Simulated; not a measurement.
A plane-wave DFT run (scalar-relativistic PAW potentials unless the input names others): input and command.

```yaml
crystal:
  lattice:
    - [4.2982410474, 0.0, 0.0]
    - [0.0, 4.169293816, 0.0]
    - [0.0, 0.0, 4.2982410474]
  atoms:
    - { symbol: Cu, position: [0.25, 0.25, 0.25] }
    - { symbol: Cu, position: [0.25, 0.75, 0.75] }
    - { symbol: Cu, position: [0.75, 0.75, 0.25] }
    - { symbol: Cu, position: [0.75, 0.25, 0.75] }
    - { symbol: O, position: [0.0, 0.0, 0.0] }
    - { symbol: O, position: [0.5, 0.5, 0.5] }
basis:
  ecutwfc: 420
kpoints:
  mp_grid: { grid: [8, 8, 8] }
hamiltonian:
  xc: pbe
scf:
  occupations: { method: gaussian, width: 0.05 }
  lower_state_search: standard
output:
  forces: true
  eigenvalues: true
  stress: true
```

```bash
dft run input.yaml --threads 1 --pin off --max-ram 2560MiB --backend cpu --events-out ev --progress --plain --runs-dir out
```

Abridged log:
```
Basis set: ecut = 420 eV, 1517 PW (Γ), exchange–correlation on 60×60×60 points (8 copies of the dense FFT grid, shifted against one another)
Bands: 53, of which v1, the nominal top of the filled ones, is band 44 counted from 1 (43 counted from 0)
Symmetry: 16 space group operations
k-points: 75 of 512
SCF iter   1: F=—  HF=-27632.962323 eV  |F-HF|=—  |Δ(HF+E_count)|=         —  Δρ=1.62e-3  dr2=1.14e-3  ethr=1.77e-3  ⟨swp⟩=6.2  Hψ=14621  notcnv=0  defer=9
SCF iter   2: F=—  HF=-27632.962827 eV  |F-HF|=—  |Δ(HF+E_count)|=   5.04e-4  Δρ=6.72e-4  dr2=2.29e-4  ethr=1.30e-6  ⟨swp⟩=3.1  Hψ=7628  notcnv=0  defer=28
SCF iter   3: F=—  HF=-27632.963017 eV  |F-HF|=—  |Δ(HF+E_count)|=   1.89e-4  Δρ=7.98e-4  dr2=2.97e-4  ethr=2.60e-7  ⟨swp⟩=2.1  Hψ=6792  notcnv=0  defer=9
automatic band count: iteration 3 solves 52 bands in place of 53: the levels show a gap, and the empty bands left out lie too high to hold charge; the band table lists the bands solved (type scf.n_extra_bands for more)
SCF iter   4: F=—  HF=-27632.963023 eV  |F-HF|=—  |Δ(HF+E_count)|=   5.75e-6  Δρ=1.62e-4  dr2=1.69e-5  ethr=2.60e-7  ⟨swp⟩=2.0  Hψ=5248  notcnv=0  defer=9
SCF iter   5: F=—  HF=-27632.962869 eV  |F-HF|=—  |Δ(HF+E_count)|=   1.53e-4  Δρ=9.29e-5  dr2=4.98e-6  ethr=1.92e-8  ⟨swp⟩=2.0  Hψ=5760  notcnv=0  defer=9
SCF iter   6: F=—  HF=-27632.962869 eV  |F-HF|=—  |Δ(HF+E_count)|=   3.01e-7  Δρ=2.88e-5  dr2=4.43e-7  ethr=5.66e-9  ⟨swp⟩=2.1  Hψ=5594  notcnv=0  defer=9
SCF iter   7: F=—  HF=-27632.962869 eV  |F-HF|=—  |Δ(HF+E_count)|=   2.92e-8  Δρ=1.77e-5  dr2=1.20e-7  ethr=1.14e-10  ⟨swp⟩=6.8  Hψ=15439  notcnv=0
SCF iter   8: F=-27632.962869 eV  HF=-27632.962869 eV  |F-HF|=2.80e-9  |Δ(HF+E_count)|=   2.19e-8  Δρ=6.27e-6  dr2=1.61e-8  ethr=1.14e-10  ⟨swp⟩=3.9  Hψ=12141  notcnv=0
SCF 1 converged in 8 iterations: F = -27632.962869 eV  dr2 = 1.61e-8
SCF converged after 8 iterations
Free energy (F): -27632.962869 eV
Harris-Foulkes:  -27632.962869 eV  (|F-HF|=2.80e-9)
Internal energy: -27632.962869 eV  (E = F + TS)
E sigma→0 (E₀):  -27632.962869 eV
Fermi energy:    11.354811 eV
--- Forces (eV/Å), atoms counted from 1 ---
  atom   1  Cu     0.00000000     0.00000000     0.00000000
  atom   2  Cu     0.00000000     0.00000000     0.00000000
  atom   3  Cu     0.00000000     0.00000000     0.00000000
  atom   4  Cu     0.00000000     0.00000000     0.00000000
  atom   5  O      0.00000000     0.00000000     0.00000000
  atom   6  O      0.00000000     0.00000000     0.00000000
--- Stress (GPa, compression-positive) ---
        3.464799       0.000000       0.000000
        0.000000       3.935539       0.000000
        0.000000       0.000000       3.464799
  P = ⅓ Tr σ = 3.6217 GPa (36.217 kbar)
```

Apart from outputs and empty bands, the input differs from a reference run on usual settings in scf.lower_state_search: not typed → "standard". The reference, at the same geometry (not necessarily relaxed), gave pressure 3.62 GPa, largest force 0.000 eV/Å, gap on the mesh 0.49 eV. This run converged in 8 SCF iterations (reference: 8) with an energy at zero smearing within 0.01 meV/atom of the reference's, pressure 3.62 GPa, largest force 0.000 eV/Å, gap on the mesh 0.49 eV.

The run took 40 s on 1 thread of Intel(R) Xeon(R) Processor @ 2.50GHz (Skylake/Cascade Lake), on a shared host, peak memory 0.5 GiB.